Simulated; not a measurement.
# ThS (Immm): single point with PBE

Aim: the single point of ThS with PBE.

All numbers are computed with an electronic-structure code; they aren't measurements. Logs are shortened: lines on timing, memory, paths and dates and some standing lists are left out, and cuts for length are marked.

### 1 The cell of the first run

Symmetry: Immm, No. 71, orthorhombic system. Conventional cell: a = 3.937 Å, b = 4.098 Å, c = 5.682 Å, α = 90.00°, β = 90.00°, γ = 90.00°. Th (site symmetry mmm) is surrounded by 6 S at 2.84 Å. Around S (site symmetry mmm) lie 6 Th at 2.84 Å.

### 2 Single point, PBE (strained by +4 %)

input.yaml reads:

```yaml
crystal:
  lattice:
    - [0.05682, 2.841, 2.841]
    - [2.841, 0.05682, 2.841]
    - [2.89782, 2.89782, 0.0]
  atoms:
    - { symbol: Th, position: [0.0, 0.0, 0.0] }
    - { symbol: S, position: [0.5, 0.5, 0.5] }
hamiltonian:
  xc: pbe
  pseudopotentials: { kind: paw }
kpoints:
  mp_grid: { grid: [8, 8, 8] }
scf:
  occupations: { method: fermi_dirac, width: 0.05 }
output:
  forces: true
  stress: true
  eigenvalues: true
  write_density: true
  write_potential: true
  elf: true
  volumetric_format: npy
```

Potentials or basis: built-in PAW.

The run is started by

```sh
> dft run input.yaml --threads 2 --pin off --max-ram 5632MiB --backend cpu --events-out ev --progress --plain --runs-dir out
```

Log:

```text
Warning: RAYON_NUM_THREADS=2 ignored (pool sized by the plan → 2); use --threads N
Engine: dft, x86_64-unknown-linux-gnu
Pseudopotentials: kind: paw
Pseudopotential: Th, paw, valence charge 12, recommended cutoff 420 eV (normal), Th.paw
Pseudopotential: S, paw, valence charge 6, recommended cutoff 420 eV (normal), S.paw
Functional definition: PBE
  parameter kappa = 0.804
  parameter beta = 0.06672455060314922
  exchange = pbe_x(kappa = kappa, mu = beta*pi^2/3)
  correlation = pbe_c(beta = beta)
Crystal: 2 atoms, lattice volume = 45.843 Å³
Basis set: ecut = 420 eV, 897 PW (Γ), exchange–correlation on 54×54×60 points (8 copies of the dense FFT grid, shifted against one another)
Bands: 13, of which v1, the nominal top of the filled ones, is band 9 counted from 1 (8 counted from 0)
Symmetry: 8 space group operations
Space group: Immm (ITA 71), of the structure as read, at distance tolerance 3.6e-5 Å
k-points: 95 of 512
Non-local potential: Th, projectors of the file, l = 0: 3, l = 1: 2, l = 2: 2, l = 3: 3
Non-local potential: S, projectors of the file, l = 0: 2, l = 1: 2, l = 2: 2
PAW form: soft (Blöchl's): semilocal exchange-correlation on the pseudo side does not see the compensation charge
PAW one-centre angular grid: Th, 590 points (default); XC on 64 Gauss nodes
PAW one-centre angular grid: S, 110 points (default); XC on 64 Gauss nodes
Initial density: superposition of atomic densities (neutral atoms: chi_scale 0, normalization atom), corrected by the library's trained network
Initial wavefunctions: pseudopotential atomic-orbital guess
Functional: x = pbe(κ = 0.804, μ = 0.2195149727645171), c = pbe(β = 0.06672455060314922)
SCF iter   1: F=—  HF=-14139.420925 eV  |F-HF|=—  |Δ(HF+E_count)|=         —  Δρ=2.44e-3  dr2=1.30e-3  ethr=1.77e-3  ⟨swp⟩=4.8  Hψ=6374  notcnv=0
preconditioner: auto → Kerker (q_TF=auto, 2.335 Å⁻¹)  [metal: Δε(μ)=0.007 eV  Ē_g=11.925 eV  σ=0.050 eV  W_gap=0.03  n_scr=14 (ndim 8)  ℏωp=21.9 eV  f_vac=0.000  D(μ)=1.98/eV (n_scr^D=14)]
SCF iter   2: F=—  HF=-14139.420144 eV  |F-HF|=—  |Δ(HF+E_count)|=   7.81e-4  Δρ=1.39e-3  dr2=3.57e-4  ethr=7.21e-6  ⟨swp⟩=2.3  Hψ=2702  notcnv=0
SCF iter   3: F=—  HF=-14139.420540 eV  |F-HF|=—  |Δ(HF+E_count)|=   3.96e-4  Δρ=2.47e-4  dr2=1.13e-5  ethr=1.98e-6  ⟨swp⟩=2.0  Hψ=1722  notcnv=0
SCF iter   4: F=—  HF=-14139.420563 eV  |F-HF|=—  |Δ(HF+E_count)|=   2.30e-5  Δρ=9.28e-5  dr2=2.06e-6  ethr=6.26e-8  ⟨swp⟩=2.2  Hψ=1996  notcnv=0
iter 5 did not close the SCF: its close was put off for the readings that it lacked (scf_convergence_deferred on its scf_iter line)
SCF iter   5: F=-14139.420564 eV  HF=-14139.420564 eV  |F-HF|=1.23e-8  |Δ(HF+E_count)|=   8.80e-7  Δρ=1.36e-5  dr2=5.83e-8  ethr=1.14e-8  ⟨swp⟩=2.9  Hψ=2013  notcnv=0
SCF iter   6: F=-14139.420564 eV  HF=-14139.420564 eV  |F-HF|=2.60e-10  |Δ(HF+E_count)|=   2.06e-8  Δρ=2.33e-6  dr2=2.56e-9  ethr=3.24e-10  ⟨swp⟩=6.2  Hψ=7640  notcnv=0
SCF 1 converged in 6 iterations: F = -14139.420564 eV  dr2 = 2.56e-9
SCF converged after 6 iterations
Free energy (F): -14139.420564 eV
Harris-Foulkes:  -14139.420564 eV  (|F-HF|=2.60e-10)
Internal energy: -14139.405270 eV  (E = F + TS)
E sigma→0 (E₀):  -14139.412917 eV
Entropy (-TS):   -0.015294 eV (-7.647 meV/atom)
Fermi energy:    15.153980 eV
--- Per-component energies (eV) ---
  E_band       = 24.257930
  E_kinetic    = 337.886268
  E_local      = -384.333584  (includes V_loc(G=0)·N_el)
  E_nonlocal   = 188.596277
  E_hartree    = 101.299043
  E_xc         = -487.773312
  E_vxc        = -267.635987  (∫ρ·V_xc dr)
  E_paw        = -12650.283468  (= ΣΔE_a)
  E_vpaw       = -52.853086  (= ΣTr[D̂ρ^β])
  E_aug_tail   = 0.000001  (compensation charges beyond the density's cutoff)
  E_ewald      = -1244.796496
  E_smearing   = -0.015294  (= −TS)
  E_closure    = -0.000000  (closes the sum)
  Σ components = -14139.420564   (vs F -14139.420564, Δ=0.00e0)
--- Forces (eV/Å), atoms counted from 1 ---
  atom   1  Th     0.00000000     0.00000000    -0.00000000
  atom   2  S      0.00000000     0.00000000     0.00000000
  max |Σ_I F_I| component: 3.16e-30 eV/Å
--- Stress (GPa, compression-positive) ---
        2.333062      -0.094642      -0.000000
       -0.094642       2.333062      -0.000000
       -0.000000      -0.000000       2.388089
  P = ⅓ Tr σ = 2.3514 GPa (23.514 kbar)
--- Band table (eV; the first three rows and the last of 95) ---
  k-point 0: bands = ["-24.6850", "-2.4674", "-2.4191", "-2.3591", "0.2344", "10.9625", "11.0002", "11.0612", "14.3859", "14.5901", "14.8771", "15.8580", "15.8719"]
  k-point 1: bands = ["-24.6762", "-2.8290", "-2.4433", "-2.3731", "0.6824", "10.3994", "10.6708", "10.7714", "14.3457", "14.7565", "15.0851", "16.2333", "16.2346"]
  k-point 2: bands = ["-24.6550", "-3.4829", "-2.4647", "-2.4064", "1.5236", "9.3363", "10.0703", "10.2155", "14.4955", "15.3151", "15.6066", "16.7903", "16.8232"]
  k-point 94: bands = ["-24.6003", "-3.4647", "-2.9121", "-2.7580", "0.4482", "11.2324", "11.3087", "11.3577", "12.2300", "16.7437", "16.7846", "17.0655", "17.1477"]
```

Run time: 6.6 s. Hardware: 2 threads of Intel Xeon Platinum 8259CL at 2.50GHz (Skylake/Cascade Lake), shared host; peak memory 0.43 GiB.

Results:

```
Free energy            : -14139.4206 eV
Pressure               : 2.4 GPa
Band gap on the k mesh : none (metal or under the smearing width)
```

Caveat: spin-orbit coupling is left out, which moves the levels of the heavy elements.
